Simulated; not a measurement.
# LaPd3 (AuCu3-type structure)

**What was measured.** A cell as deposited of cubic LaPd3 (space group Pm-3m), temperature not stated, from the Crystallography Open Database (1982), has a = 4.228 Å and 18.89 Å³/atom.

The computed numbers are results of PBE, scalar-relativistic (no spin polarisation) in a plane-wave PAW code at 420 eV, Γ-centred 8×8×8 mesh, 0.05 eV Gaussian smearing. The datasets are the program's generated set soft_2.

```xyz
4
Lattice="4.2298 0.0000 0.0000 0.0000 4.2298 0.0000 0.0000 0.0000 4.2298" Properties=species:S:1:pos:R:3 pbc="T T T"
La    0.0000    0.0000    0.0000
Pd    0.0000    2.1149    2.1149
Pd    2.1149    2.1149    0.0000
Pd    2.1149    0.0000    2.1149
```

The start was a prototype's sites filled with these elements; the Crystallography Open Database holds the compound in this structure.

The geometry was relaxed with PBE and stays fixed; the gap of the first row includes a band path, the others are on their meshes. A negative pressure means that the level wants a smaller cell.

```
                       level  k-mesh  gap (eV)  P (GPa)  f electrons (Löwdin)  rough cost (core-min)
                         PBE   8×8×8     metal      0.0                  0.31                      –
                      PBEsol   8×8×8     metal     -6.4                  0.31                   0.21
                         LDA   8×8×8     metal    -10.1                  0.31                   0.21
                       HSE06   6×6×6     metal     -1.9                  0.22                      6
PBE with spin–orbit coupling   8×8×8     metal      0.0                  0.31                    2.5
```

(1) Give the gap and the pressure for r²SCAN (8×8×8, 500 eV).

Answer:

(1) Gap zero (metallic), pressure -2.4 GPa; cost of the order of 30 core-seconds.

**Reading the ladder.**

To first order a pressure P at this geometry moves the equilibrium volume by ΔV/V ≈ P/B0, with B0 = 109 GPa from PBE's equation of state: r²SCAN −2.36/109.0 = −2.2 %, about 18.5 Å³/atom; PBEsol −6.45/109.0 = −5.9 %, about 17.8 Å³/atom; LDA −10.06/109.0 = −9.2 %, about 17.2 Å³/atom; HSE06 −1.92/109.0 = −1.8 %, about 18.6 Å³/atom (from 18.92). These are estimates, not relaxations, and those over 6 % overshoot where the cell shrinks, since it stiffens.

The database's cell has 18.89 Å³/atom; among these estimates PBE comes closest.

The pressures rise from LDA over PBEsol to PBE. The gradient terms favour an uneven density and so weaken the binding; PBEsol's are smaller than PBE's, and LDA has none.

**Comparison.** The computed cell (4.230 Å, 18.92 Å³/atom) differs from the database's by +0.1 % in volume, about +0.0 % in length. Agreement this close is partly luck: the calculation is for a static lattice, the crystal has zero-point motion and thermal expansion, roughly 0.6 to 1.5 % in volume at 300 K (room temperature assumed) by Grüneisen's rule, γ·3k_BT/(B0·V0) with γ of 1 to 2.5.

The hybrid's mesh is coarser. The hybrid's pressure is less tightly converged. Pressures are a third of the stress tensor's trace; costs are rough, on shared cores (Arm Neoverse N1).
